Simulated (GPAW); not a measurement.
Crystal: ZrB.

```
Zr B
1.0
     0.00000    2.32500    2.32500
     2.32500    0.00000    2.32500
     2.32500    2.32500    0.00000
Zr B
1 1
Direct
  0.00000 0.00000 0.00000
  0.50000 0.50000 0.50000
```

- Program: GPAW 26.7.0
- Task: single point
- Functional: PBE
- Potentials or basis: GPAW PAW data sets (gpaw-data 1.2.1)
- Cutoff: 800 eV
- Basis: pw
- k mesh: 10 × 10 × 10
- Occupations: fermi-dirac, width 0.05 eV
- Spin: no spin polarisation

On this cell: pressure 33.9 GPa; largest force zero by symmetry; band gap on the k mesh none (metal or under the smearing width).

The same run follows on a disturbed copy (atoms moved at random, drawn with an rms of 0.05 Å):

```
Zr B
1.0
     0.00000    2.32500    2.32500
     2.32500    0.00000    2.32500
     2.32500    2.32500    0.00000
Zr B
1 1
Direct
  0.99841 0.00989 0.00417
  0.50243 0.49132 0.51522
```

Task: What changes?

Result: The energy (extrapolated to zero smearing) moves by +6.3 meV/atom; pressure 34.1 GPa; largest force 0.499 eV/Å; band gap on the k mesh none (metal or under the smearing width).

Forces in eV/Å, atoms in the order of the input:
```
Zr  -0.168  0.338 -0.326
B    0.168 -0.338  0.326
```

Stress tensor (GPa, compression positive):
```
33.93  0.07 -0.07
 0.07 34.18  0.14
-0.07  0.14 34.16
```

Caveats: the pressure on the cell as given is tens of GPa (some runs).

Time and hardware: of two timed runs behind this (PBE single point; inputs of 2 atoms), the shorter took 14 s of wall time and the longer 2.9 min, on one thread of Intel Xeon 6975P-C (Granite Rapids) or Intel Xeon Platinum 8488C (Sapphire Rapids). The hosts were shared, so the times are rough.
